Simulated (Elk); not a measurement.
# Band structure of K

```
K
1.0
    -2.20811    2.20811    8.04587
     2.20811   -2.20811    8.04587
     2.20811    2.20811   -8.04587
K
2
Direct
  0.25000 0.75000 0.50000
  0.50000 0.50000 0.00000
```

Atom numbers follow the list: K1, K2.

Structure from Materials Project entry mp-1180961 (possibly hypothetical), not relaxed further.

Level of theory: DFT, PBE, all-electron APW+lo, Dirac cores, scalar-relativistic bands in Elk 11.2.3 with local patches.

Numerical set-up: a Γ-centred 9×9×9 k mesh, Fermi–Dirac smearing of 0.0544 eV, R·Kmax = 8 on the mean sphere radius, lmax = 10, no spin polarisation; local orbitals for empty d or f shells were added to the species files; no run of a second program bears this one out, and levels, gaps and moments can depend on Elk's basis and start.

Points in fractions of the reciprocal vectors of this cell: Γ (0, 0, 0), X (0, 0, 0.5), P (0.25, 0.25, 0.25), N (0, 0.5, 0), M (0.5, 0.5, -0.5), S (0.269, 0.731, -0.269), S0 (-0.269, 0.269, 0.269). The path joins them by straight lines in the order Γ–X–P–N–Γ–M–S–S0–Γ; legs that retrace an earlier one aren't tabulated. Energies are in eV from the Fermi level.

Problem. List the levels at X between -20 and 7 eV.

Solution. -15.77 (×2), -15.76 (×2), -15.72 (×2), 1.35 (×2), 1.97 (×2), 2.52 (×2), 2.92 (×2), 3.89 (×2), 5.91 (×2), 6.57 (×2), 6.70 (×2).

Problem. List the levels at Γ between -20 and 7 eV.

Solution. -15.77, -15.71 (×5), -2.07, 0.23, 0.41, 3.15 (×2), 3.62, 4.83 (×2), 4.96 (×2), 5.75, 5.95, 6.19.

Problem. List the levels at M between -20 and 7 eV.

Solution. -15.74 (×2), -15.71 (×2), -15.70 (×2), -1.42 (×2), 2.40 (×2), 3.26 (×2), 4.47 (×2), 5.91 (×2), 6.07 (×2), 6.21 (×2), 6.60 (×2).

Problem. What is the band gap?

Solution. none: bands cross the Fermi level, a metal.

The Elk run behind this (2 atoms in its input) took 30 min of wall time on one thread of Arm Neoverse N1. The command was `OMP_NUM_THREADS=1 elk`. The host was shared with other jobs, which can slow a run.
